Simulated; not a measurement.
Input and command of a plane-wave DFT calculation:

```yaml
crystal:
  lattice:
    - [4.415658512, 0.0, 0.0]
    - [-2.207829256, 3.8240724459, 0.0]
    - [0.0, 0.0, 5.1912]
  atoms:
    - { symbol: Sr, position: [0.0, 0.0, 0.0] }
    - { symbol: Ga, position: [0.6666666667, 0.3333333333, 0.6006] }
    - { symbol: Sn, position: [0.3333333333, 0.6666666667, 0.4521] }
    - { symbol: H, position: [0.6666666667, 0.3333333333, 0.9366] }
basis:
  ecutwfc: 500
kpoints:
  mp_grid: { grid: [6, 6, 6] }
hamiltonian:
  xc: r2scan
scf:
  occupations: { method: gaussian, width: 0.05 }
output:
  forces: true
  stress: true
  eigenvalues: true
```

```bash
dft run input.yaml --threads 1 --pin off --max-ram 2560MiB --backend cpu --events-out ev --progress --plain --runs-dir out
```

Processor: Arm Neoverse V2, 1 thread, on a host shared with other jobs.

Q: How long does it run, and how much memory does it take?

A: About 17 s on 1 thread of Arm Neoverse V2 (shared host), peak memory 0.56 GiB. It solves 23 bands at 34 k points (the mesh reduced by symmetry) with about 2239 plane waves, in 7 SCF iterations.
